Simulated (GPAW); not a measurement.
The system is Ge.

```
CELL_PARAMETERS angstrom
-2.57449 2.57449 1.39741
2.57449 -2.57449 1.39741
2.57449 2.57449 -1.39741
ATOMIC_POSITIONS crystal
Ge 0.50000 0.50000 0.00000
Ge 0.25000 0.75000 0.50000
```

This isn't the form of Ge at room conditions, which is diamond.

```yaml
Program: GPAW 26.7.0
Task: relaxation of cell and atoms
Functional: r2SCAN
Dispersion: D4
Potentials_or_basis: GPAW PAW data sets (gpaw-data 1.2.1)
Cutoff: 600 eV
Basis: pw
k_mesh: 8 × 8 × 8
Occupations: fermi-dirac, width 0.05 eV
Spin: no spin polarisation
```

At the start: pressure -0.9 GPa; volume 18.52 Å³/atom.

How do energy, volume and symmetry change on relaxing?

Over 6 steps the energy falls by 12.9 meV/atom and the volume is 18.37 Å³/atom (-0.8 %); space group I4_1/amd (No. 141, to 0.05 Å).

Step by step:
| step | energy change (eV) | largest force (eV/Å) | pressure (GPa) | volume (Å³) |
| --- | --- | --- | --- | --- |
| 1 | 0.0000 | 0.0000 | -0.88 | 37.05 |
| 2 | -0.0041 | 0.0000 | -0.71 | 36.97 |
| 3 | -0.0218 | 0.0000 | 0.65 | 36.38 |
| 4 | -0.0240 | 0.0000 | 1.00 | 36.28 |
| 5 | -0.0245 | 0.0000 | 0.78 | 36.37 |
| 6 | -0.0258 | 0.0000 | 0.01 | 36.75 |

Final structure:
```yaml
crystal:
  lattice:
    - [-2.51716, 2.51716, 1.44994]
    - [2.51716, -2.51716, 1.44994]
    - [2.51716, 2.51716, -1.44994]
  atoms:
    - { symbol: Ge, position: [0.50000, 0.50000, 0.00000] }
    - { symbol: Ge, position: [0.25000, 0.75000, 0.50000] }
```

Caveat: the real-space grid changes only in steps as the cell moves; the PAW data sets were made with another functional, which shifts forces and pressure a little; pairwise dispersion overbinds metals, which lowers pressure and volume.

Timing: a run of the r2SCAN+D4 cell relaxation behind this (2 atoms in its input) took 7.4 min (wall time) on one thread of Arm Neoverse V2. The host was shared, so the time is rough.
